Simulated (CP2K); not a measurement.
# SiO2 (P3_121) in CP2K: reference runs

How does SiO2 come out in PBE? The cell is run as given and disturbed.

All numbers are computed with CP2K 2026.2; they aren't measurements. Logs are shortened: lines on timing, memory, paths and dates and some standing lists are left out, and cuts for length are marked.

## (1) Starting point

Symmetry: P3_121, No. 152, trigonal system. The conventional cell has a = 4.915 Å, b = 4.915 Å, c = 5.431 Å, α = 90.00°, β = 90.00°, γ = 120.00°. Si (site symmetry 2) has 4 O at 1.61 to 1.62 Å as nearest neighbours. Around O (site symmetry 1) lie 2 Si at 1.61 to 1.62 Å.

The cell comes from a database or a generator and needn't be the stable form of this composition.

## (2) Single point, PBE

Contents of sio2_scf.inp:

```
&GLOBAL
  PROJECT sio2_scf
  RUN_TYPE ENERGY_FORCE
  PRINT_LEVEL LOW
&END GLOBAL
&FORCE_EVAL
  METHOD QS
  STRESS_TENSOR ANALYTICAL
  &DFT
    BASIS_SET_FILE_NAME BASIS_MOLOPT_UZH
    POTENTIAL_FILE_NAME POTENTIAL_UZH
    &MGRID
      CUTOFF 600
      REL_CUTOFF 60
      NGRIDS 4
    &END MGRID
    &QS
      METHOD GPW
      EPS_DEFAULT 1.0E-10
    &END QS
    &KPOINTS
      SCHEME MONKHORST-PACK 6 6 5
      GAMMA_CENTERED T
      SYMMETRY T
      SYMMETRY_BACKEND SPGLIB
    &END KPOINTS
    &SCF
      SCF_GUESS ATOMIC
      EPS_SCF 1.0E-6
      MAX_SCF 100
      ADDED_MOS 24
      CHOLESKY OFF
      EPS_EIGVAL 1.0E-7
      &DIAGONALIZATION ON
        ALGORITHM STANDARD
      &END DIAGONALIZATION
      &MIXING ON
        METHOD BROYDEN_MIXING
        ALPHA 0.4
        BETA 1.5
        NBUFFER 8
      &END MIXING
      &SMEAR ON
        METHOD FERMI_DIRAC
        ELECTRONIC_TEMPERATURE [K] 580.226
      &END SMEAR
    &END SCF
    &XC
      &XC_FUNCTIONAL
        &GGA_X_PBE
        &END GGA_X_PBE
        &GGA_C_PBE
        &END GGA_C_PBE
      &END XC_FUNCTIONAL
    &END XC
    &PRINT
      &KPOINTS ON
      &END KPOINTS
      &MULLIKEN ON
      &END MULLIKEN
      &MO ON
        ENERGIES T
        OCCUPATION_NUMBERS T
        &EACH
          QS_SCF 0
        &END EACH
        ADD_LAST NUMERIC
      &END MO
      &LOWDIN ON
      &END LOWDIN
      &HIRSHFELD ON
        SHAPE_FUNCTION DENSITY
      &END HIRSHFELD
      &E_DENSITY_CUBE ON
        STRIDE 2
      &END E_DENSITY_CUBE
      &V_HARTREE_CUBE ON
        STRIDE 2
      &END V_HARTREE_CUBE
      &ELF_CUBE ON
        STRIDE 2
      &END ELF_CUBE
    &END PRINT
  &END DFT
  &SUBSYS
    &CELL
      A 4.9149661767 0.0000000000 0.0000000000
      B -2.4574830884 4.2564855678 0.0000000000
      C 0.0000000000 0.0000000000 5.4313011400
      PERIODIC XYZ
    &END CELL
    &COORD
      SCALED
      Si  0.4689114100 0.0000000000 0.3333333333
      Si  0.0000000000 0.4689114100 0.6666666667
      Si  0.5310885900 0.5310885900 0.0000000000
      O   0.8558288200 0.5866057100 0.8817756867
      O   0.7307768900 0.1441711800 0.5484423533
      O   0.4133942900 0.2692231100 0.2151090200
      O   0.1441711800 0.7307768900 0.4515576467
      O   0.5866057100 0.8558288200 0.1182243133
      O   0.2692231100 0.4133942900 0.7848909800
    &END COORD
    &KIND Si
      BASIS_SET TZVP-MOLOPT-PBE-GTH-q4
      POTENTIAL GTH-PBE-q4
    &END KIND
    &KIND O
      BASIS_SET TZVP-MOLOPT-PBE-GTH-q6
      POTENTIAL GTH-PBE-q6
    &END KIND
    &PRINT
      &ATOMIC_COORDINATES ON
      &END ATOMIC_COORDINATES
      &CELL ON
      &END CELL
    &END PRINT
  &END SUBSYS
  &PRINT
    &FORCES ON
    &END FORCES
    &STRESS_TENSOR ON
    &END STRESS_TENSOR
  &END PRINT
&END FORCE_EVAL
```

Potentials or basis: POTENTIAL_UZH Si GTH-PBE-q4, O GTH-PBE-q6; TZVP-MOLOPT-PBE-GTH basis.

Command:

```bash
OMP_NUM_THREADS=1 mpirun -n 3 cp2k.psmp -i sio2_scf.inp -o sio2_scf.out
```

sio2_scf.out:

```text

 CP2K| version string:                                       CP2K version 2026.2
 CP2K| Input file name                                              sio2_scf.inp

 GLOBAL| Force Environment number                                              1
 GLOBAL| Basis set file name                                    BASIS_MOLOPT_UZH
 GLOBAL| Potential file name                                       POTENTIAL_UZH
 GLOBAL| MM Potential file name                                     MM_POTENTIAL
 GLOBAL| Coordinate file name                                      __STD_INPUT__
 GLOBAL| Method name                                                        CP2K
 GLOBAL| Project name                                                   sio2_scf
 GLOBAL| Run type                                                   ENERGY_FORCE
 GLOBAL| FFT library                                                       FFTW3
 GLOBAL| Diagonalization library                                       ScaLAPACK
 GLOBAL| Cholesky decomposition library                                ScaLAPACK
 GLOBAL| DGEMM library                                                      BLAS
 GLOBAL| Direct generalized diagonalization requested                          F
 GLOBAL| Matrix multiplication library                                 ScaLAPACK
 GLOBAL| Global print level                                                  LOW
 GLOBAL| Total number of message passing processes                             3
 GLOBAL| Number of threads for this process                                    1
 GLOBAL| CPU model name                          AMD EPYC 7R43 64-Core Processor

 CELL| Volume [angstrom^3]:                                           113.625441
 CELL| Vector a [angstrom]:       4.915     0.000     0.000   |a| =     4.914966
 CELL| Vector b [angstrom]:      -2.457     4.256     0.000   |b| =     4.914966
 CELL| Vector c [angstrom]:       0.000     0.000     5.431   |c| =     5.431301
 CELL| Angle (b,c), alpha [degree]:                                    90.000000
 CELL| Angle (a,c), beta  [degree]:                                    90.000000
 CELL| Angle (a,b), gamma [degree]:                                   120.000000
 CELL| Numerically orthorhombic:                                              NO
 CELL| Periodicity                                                           XYZ

 CELL_REF| Volume [angstrom^3]:                                       113.625441
 CELL_REF| Vector a [angstrom     4.915     0.000     0.000   |a| =     4.914966
 CELL_REF| Vector b [angstrom    -2.457     4.256     0.000   |b| =     4.914966
 CELL_REF| Vector c [angstrom     0.000     0.000     5.431   |c| =     5.431301
 CELL_REF| Angle (b,c), alpha [degree]:                                90.000000
 CELL_REF| Angle (a,c), beta  [degree]:                                90.000000
 CELL_REF| Angle (a,b), gamma [degree]:                               120.000000
 CELL_REF| Numerically orthorhombic:                                          NO
 CELL_REF| Periodicity                                                       XYZ
[... 9 lines left out ...]
 TOTAL NUMBERS AND MAXIMUM NUMBERS

  Total number of            - Atomic kinds:                                   2
                             - Atoms:                                          9
                             - Shell sets:                                     9
                             - Shells:                                        63
                             - Primitive Cartesian functions:                 42
                             - Cartesian basis functions:                    162
                             - Spherical basis functions:                    153

  Maximum angular momentum of- Orbital basis functions:                        2
                             - Local part of the GTH pseudopotential:          2
                             - Non-local part of the GTH pseudopotential:      2

 MODULE QUICKSTEP: ATOMIC COORDINATES IN ANGSTROM

   Atom Kind Element         X             Y             Z       Z(eff)     Mass
      1    1 Si   14      2.304684      0.000000      1.810434   4.0000  28.0855
      2    1 Si   14     -1.152342      1.995915      3.620867   4.0000  28.0855
      3    1 Si   14      1.305141      2.260571      0.000000   4.0000  28.0855
      4    2 O     8      2.764796      2.496879      4.789189   6.0000  15.9994
      5    2 O     8      3.237445      0.613663      2.978756   6.0000  15.9994
      6    2 O     8      1.370208      1.145944      1.168322   6.0000  15.9994
      7    2 O     8     -1.087275      3.110541      2.452546   6.0000  15.9994
      8    2 O     8      0.779962      3.642823      0.642112   6.0000  15.9994
      9    2 O     8      0.307313      1.759607      4.262979   6.0000  15.9994

 SCF PARAMETERS         Density guess:                                    ATOMIC
                        --------------------------------------------------------
                        max_scf:                                             100
[... 91 lines left out ...]
    16 Broy./Diag. 0.40E+00    4.7     0.00000154      -108.4856134480  2.79E-05
    17 Broy./Diag. 0.40E+00    4.4     0.00000125      -108.4856124721  9.76E-07
    18 Broy./Diag. 0.40E+00    4.2     0.00000026      -108.4856220642 -9.59E-06

  *** SCF run converged in    18 steps ***

  Electronic density on regular grids:        -47.9999999945        0.0000000055
  Core density on regular grids:               47.9999999970       -0.0000000030
  Total charge density on r-space grids:        0.0000000025
  Total charge density g-space grids:           0.0000000025

  Overlap energy of the core charge distribution:               0.00000012882653
  Self energy of the core charge distribution:               -280.02519794470197
  Core Hamiltonian energy:                                     79.47982171206688
  Hartree energy:                                             117.46224222448207
  Exchange-correlation energy:                                -25.40248818488346
  Electronic entropic energy:                                  -0.00000000000011
  Fermi energy:                                                 0.10550430007293

  Total energy:                                              -108.48562206421008
  Total energy (extrapolated to T->0):                       -108.48562206421002

 MO| EIGENVALUES AND OCCUPATION NUMBERS FOR K POINT 1
 MO|
 MO|  Index      Eigenvalue [a.u.]        Eigenvalue [eV]             Occupation
 MO|      1              -0.637958             -17.359729               2.000000
 MO|      2              -0.619108             -16.846787               2.000000
 MO|      3              -0.611182             -16.631114               2.000000
 MO|      4              -0.583244             -15.870868               2.000000
 MO|      5              -0.581643             -15.827314               2.000000
 MO|      6              -0.580544             -15.797405               2.000000
[... 472 lines left out ...]
 MO|     47               0.813386              22.133370               0.000000
 MO|     48               0.844391              22.977058               0.000000
 MO| Sum:                                                              48.000000
 MO| E(Fermi):            0.105504 a.u.          2.870918 eV

 The electron density is written in Cube    file format to the file:

 sio2_scf-ELECTRON_DENSITY-1_0.cube

 !-----------------------------------------------------------------------------!
                     Mulliken Population Analysis

 #  Atom  Element  Kind  Atomic population                           Net charge
       1     Si       1          2.799114                              1.200886
       2     Si       1          2.799115                              1.200885
       3     Si       1          2.799118                              1.200882
       4     O        2          6.600443                             -0.600443
       5     O        2          6.600443                             -0.600443
       6     O        2          6.600441                             -0.600441
       7     O        2          6.600442                             -0.600442
       8     O        2          6.600443                             -0.600443
       9     O        2          6.600442                             -0.600442
 # Total charge                             48.000000                  0.000000

 !-----------------------------------------------------------------------------!

 !-----------------------------------------------------------------------------!
                           Hirshfeld Charges

  #Atom  Element  Kind  Ref Charge     Population                    Net charge
      1       Si     1       4.000          3.446                         0.554
      2       Si     1       4.000          3.446                         0.554
      3       Si     1       4.000          3.446                         0.554
      4       O      2       6.000          6.277                        -0.277
      5       O      2       6.000          6.277                        -0.277
      6       O      2       6.000          6.277                        -0.277
      7       O      2       6.000          6.277                        -0.277
      8       O      2       6.000          6.277                        -0.277
      9       O      2       6.000          6.277                        -0.277

  Total Charge                                                           -0.000
 !-----------------------------------------------------------------------------!

 LOWDIN POPULATION ANALYSIS

 #  Atom  Element  Kind  Atomic population                           Net charge
       1     Si       1          4.115016                             -0.115016
       2     Si       1          4.133894                             -0.133894
       3     Si       1          4.110303                             -0.110303
       4     O        2          5.933236                              0.066764
       5     O        2          5.933100                              0.066900
       6     O        2          5.954108                              0.045892
       7     O        2          5.929227                              0.070773
       8     O        2          5.952990                              0.047010
       9     O        2          5.938127                              0.061873
 # Total charge                             48.000000                  0.000000

               ----- ELF is computed on the real space grid -----

 ELF is written in Cube    file format to the file:

 sio2_scf-ELF_S1-1_0.cube

 ENERGY| Total FORCE_EVAL ( QS ) energy [hartree]           -108.485616293431477

 FORCES| Atomic forces [hartree/bohr]
 FORCES|   Atom     x               y               z               |f|
 FORCES|      1  3.63787390E-04  3.96705234E-08 -6.76563487E-08   3.63787398E-04
 FORCES|      2 -1.81867661E-04  3.15086595E-04  6.59154714E-08   3.63806835E-04
 FORCES|      3 -1.82072097E-04 -3.15373067E-04 -1.27608086E-08   3.64157137E-04
 FORCES|      4  1.60985946E-03  4.62756799E-03  2.36117495E-03   5.43885835E-03
 FORCES|      5  3.20246333E-03 -3.70714651E-03  2.36115022E-03   5.43817405E-03
 FORCES|      6 -4.81235376E-03 -9.19381749E-04  2.36093821E-03   5.43856973E-03
 FORCES|      7 -4.81168851E-03  9.19855197E-04 -2.36115698E-03   5.43815614E-03
 FORCES|      8  3.20266890E-03  3.70799096E-03 -2.36116174E-03   5.43887579E-03
 FORCES|      9  1.60997160E-03 -4.62730874E-03 -2.36093009E-03   5.43856467E-03
 FORCES| Sum     7.68649639E-07  1.33034501E-06  6.19219398E-11
 FORCES| Total atomic force                                       1.53643747E-06

 STRESS| Analytical stress tensor [bar]
 STRESS|                        x                   y                   z
 STRESS|      x        5.04065268759E+04  -1.77090624754E+01  -2.76813909992E-01
 STRESS|      y       -1.77090624754E+01   5.03861603941E+04   1.78416008896E-01
 STRESS|      z       -2.76813909992E-01   1.78416008896E-01   4.88962654975E+04
 STRESS| 1/3 Trace                                             4.98963175892E+04
 STRESS| Determinant                                           1.24186296724E+14

 STRESS| Eigenvectors and eigenvalues of the analytical stress tensor [bar]
 STRESS|                        1                   2                   3
 STRESS| Eigenvalues   4.88962654262E+04   5.03759154858E+04   5.04167718556E+04
 STRESS|      x           0.000181909908      0.500754122951      0.865589553574
 STRESS|      y          -0.000117588524      0.865589572623     -0.500754109259
 STRESS|      z           0.999999976541      0.000010691265     -0.000216342258
```

It took 75 s on 3 MPI ranks of AMD EPYC 7R43 (Zen 3), shared host.

The run converged, but a check on its numbers failed (symmetry, net force, bounds or a known fault of this set-up), so they aren't taken as properties of the crystal.

Caveat: an odd mesh through Γ misses points on the zone boundary, where band edges often lie; the basis of atomic orbitals isn't converged, which shifts pressures, moduli and gaps.

## (3) Single point, PBE (atoms moved at random, drawn with an rms of 0.05 Å)

sio2_scf.inp: that of step 2 with these lines changed.

```diff
@@ -73,11 +73,2 @@
       &END HIRSHFELD
-      &E_DENSITY_CUBE ON
-        STRIDE 2
-      &END E_DENSITY_CUBE
-      &V_HARTREE_CUBE ON
-        STRIDE 2
-      &END V_HARTREE_CUBE
-      &ELF_CUBE ON
-        STRIDE 2
-      &END ELF_CUBE
     &END PRINT
@@ -92,12 +83,11 @@
     &COORD
-      SCALED
-      Si  0.4689114100 0.0000000000 0.3333333333
-      Si  0.0000000000 0.4689114100 0.6666666667
-      Si  0.5310885900 0.5310885900 0.0000000000
-      O   0.8558288200 0.5866057100 0.8817756867
-      O   0.7307768900 0.1441711800 0.5484423533
-      O   0.4133942900 0.2692231100 0.2151090200
-      O   0.1441711800 0.7307768900 0.4515576467
-      O   0.5866057100 0.8558288200 0.1182243133
-      O   0.2692231100 0.4133942900 0.7848909800
+      Si  2.3094418496 0.0229892786 1.8061737628
+      Si  -1.1655571965 2.0049536794 3.6080242099
+      Si  1.2746669881 2.2852475106 0.0149632346
+      O   2.7241273759 2.5818266555 4.8087545407
+      O   3.2311602016 0.6235283143 2.9710792313
+      O   1.3292648899 1.1249082623 1.1681588179
+      O   -1.0408595897 3.0774773739 2.4165976979
+      O   0.7734780571 3.6297776587 0.6556992614
+      O   0.3095789746 1.7226422741 4.2713381555
     &END COORD
```

Potentials or basis: POTENTIAL_UZH Si GTH-PBE-q4, O GTH-PBE-q6; TZVP-MOLOPT-PBE-GTH basis.

Command:

```bash
OMP_NUM_THREADS=1 mpirun -n 3 cp2k.psmp -i sio2_scf.inp -o sio2_scf.out
```

Wall time 1.8 min (3 MPI ranks of AMD EPYC 7R43 (Zen 3), shared host).

Results (log left out):

| Quantity | Value |
| --- | --- |
| Free energy | -2951.9176 eV |
| Pressure | 4.4 GPa |
| Band gap on the k mesh | 5.79 eV, indirect (least direct gap 6.10 eV) |
| Mulliken charges | Si +1.21, +1.18; O -0.64, -0.57, -0.62, -0.59, -0.55 e |
| Hirshfeld charges | Si +0.56, +0.54; O -0.28, -0.27 e |

Stress tensor (GPa, compression positive):
```
3.24 0.55 0.79
0.55 6.47 0.78
0.79 0.78 3.58
```

Levels at points of the mesh, in eV from the valence-band top:
| k point | band 22 | band 23 | band 24 | band 25 | band 26 | band 27 |
| --- | --- | --- | --- | --- | --- | --- |
| (0.00, 0.00, 0.00) | -0.77 | -0.42 | -0.32 | 5.79 | 9.17 | 9.36 |
| (0.00, 0.50, 0.00) | -0.79 | -0.40 | 0.00 | 7.90 | 8.79 | 9.38 |
| (0.50, 0.00, 0.00) | -0.84 | -0.30 | -0.10 | 8.00 | 8.66 | 9.46 |
| (0.50, 0.50, 0.00) | -0.84 | -0.25 | -0.15 | 8.00 | 8.84 | 9.48 |

Caveat: Mulliken charges move with the basis; the magnetic or orbital state may not be the lowest; an odd mesh through Γ misses points on the zone boundary, where band edges often lie; the basis of atomic orbitals isn't converged, which shifts pressures, moduli and gaps.
